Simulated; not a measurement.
**CsS (Immm): the band gap by level of theory**

All numbers come from an electronic-structure code. The values are computed, non-magnetic, and not measurements.

A 4-atom cell of CsS started from a crystallographic database, relaxed with r2SCAN. It is orthorhombic, Immm (No. 71); a = 5.204 Å, b = 7.400 Å, c = 8.947 Å in the conventional setting, 43.06 Å³ an atom. Cs is surrounded by 6 S at 3.50–3.56 Å; S is surrounded by 1 S at 2.11 Å and 6 Cs at 3.50–3.56 Å.

```yaml
crystal:
  lattice:
    - [-2.60195, 3.69987, 4.47326]
    - [2.60195, -3.69987, 4.47326]
    - [2.60195, 3.69987, -4.47326]
  atoms:
    - { symbol: Cs, position: [0.76658, 0.26658, 0.50000] }
    - { symbol: Cs, position: [0.23342, 0.73342, 0.50000] }
    - { symbol: S, position: [0.85713, 0.00000, 0.85713] }
    - { symbol: S, position: [0.14287, 0.00000, 0.14287] }
```

Relaxed lattice by functional, symmetry kept:

| functional | k mesh | a (Å) | b (Å) | c (Å) | volume (Å³/atom) |
| --- | --- | --- | --- | --- | --- |
| PBE | 6×6×6 | 5.260 | 7.398 | 9.059 | 44.07 |
| r2SCAN | 6×6×6 | 5.204 | 7.400 | 8.947 | 43.06 |
| PBEsol | 6×6×6 | 5.119 | 7.250 | 8.802 | 40.83 |

On this one geometry the levels give:

| level | k mesh | gap (eV) | kind | edges | least direct gap (eV) | rough cost |
| --- | --- | --- | --- | --- | --- | --- |
| LDA | 6×6×6 | 1.46 | indirect | Γ → Γ–Y₀ (0.50) | 1.69 | 13 core-seconds |
| PBE | 6×6×6 | 1.71 | indirect | Γ → Γ–Y₀ (0.50) | 1.93 | 15 core-seconds |
| PBE+SOC | 6×6×6 | 1.71 | indirect | Γ → Γ–Y₀ (0.50) | 1.93 | 100 core-seconds |
| r2SCAN | 6×6×6 | 2.01 | indirect | Γ → Γ–Y₀ (0.50) | 2.23 | 29 core-seconds |
| HSE06 | 4×4×4 | 2.70 | indirect | Γ → Γ–Y₀ (0.50) | 2.92 | 13 core-minutes |
| PBE0 | 4×4×4 | 3.43 | indirect | Γ → Γ–Y₀ (0.50) | 3.65 | 12 core-minutes |

PBE: smearing of 0.02 eV; the others have fixed occupations.
Wave cutoffs: 420 eV, 500 eV (r2SCAN).
Points off the special ones are mesh points or PBE's searched band edges, reused at the other levels.
Costs come from shared machines and give only the order; PBE's includes the band path.

HSE06 gives an indirect gap of 2.70 eV, from Γ to Γ–Y₀ (0.50 of the way from Γ); the least direct gap is 2.92 eV at Γ–Y₀ (0.40 of the way from Γ). Spin-orbit coupling changes the PBE gap by 0.00 eV, to 1.71 eV.

r2SCAN covers 31 % of the step from PBE to HSE06, while HSE06 needs about 27 times r2SCAN's cost (on a coarser mesh). Spin-orbit coupling moves the least or the direct gap by up to 0.01 eV, so it can be left out where a tenth of an eV counts. Among these functionals the gap stays indirect.

On the PBEsol cell (a = 5.119 Å, b = 7.250 Å, c = 8.802 Å), with PBEsol: The zone-centre optical frequencies run from 49 to 485 cm⁻¹, none imaginary (the rest of the zone wasn't tested). The long-range field leaves the highest mode where it is. The clamped-ion dielectric constant comes out as 3.10, 3.35 and 3.13 along x, y and z. With the ions relaxed, ε⁰ is 5.6, 5.9 and 5.4 along x, y and z. Born charges, averaged over directions: Cs +1.20, S -1.20 e.

Only the levels marked +SOC include spin-orbit coupling.

The meshes of the hybrids are coarse, so their gaps aren't converged to the digits shown.
